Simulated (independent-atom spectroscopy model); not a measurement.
Peak areas are calculated for a homogeneous solid (computed cross sections, dipole angular factors, TPP-2M paths, tabulated binding energies of the elements, no chemical shifts). The TPP-2M gap parameter is set to 0, which shortens the paths if the solid is an insulator. The tabulated P 2p energy lies about 5 eV above that of elemental phosphorus, near the values of phosphates. Listed are full shells bound by more than 14 eV, with kinetic energy above 150 eV and area above 1 % of the strongest (a doublet is listed only if both partners pass the cuts on binding and kinetic energy, and then whole if its stronger partner passes 1 %); Auger lines and the 2s levels of N, O and F are left out, and shallow levels are bands in real solids. Conditions: photon energy 1253.6 eV, 54.7° between source and analyser; density 4.066 g/cm³.

Q: Every element of the compound shows at least one peak. Which elements are present, and in what ratio?

| binding energy (eV) | relative intensity |
| --- | --- |
| 16.2 | 7.6 |
| 47.2 | 25.5 |
| 82.3 | 10.7 |
| 135.3 | 59.6 |
| 136.2 | 30.4 |
| 189.3 | 73.1 |
| 638.7 | 100.0 |
| 649.9 | 50.9 |
| 769.1 | 34.1 |

In this model the signal per atom, relative to the largest, is 0.183 for the peak at 189.3, 1.00 for the peak at 638.7.

A: MnP₄. Assignments: 16.2 P 3s, 47.2 Mn 3p, 82.3 Mn 3s, 135.3 P 2p3/2, 136.2 P 2p1/2, 189.3 P 2s, 638.7 Mn 2p3/2, 649.9 Mn 2p1/2, 769.1 Mn 2s. Intensity over signal per atom gives P 73.1/0.183 ≈ 400, Mn 100.0/1.00 ≈ 100, in the ratio 4 : 1.
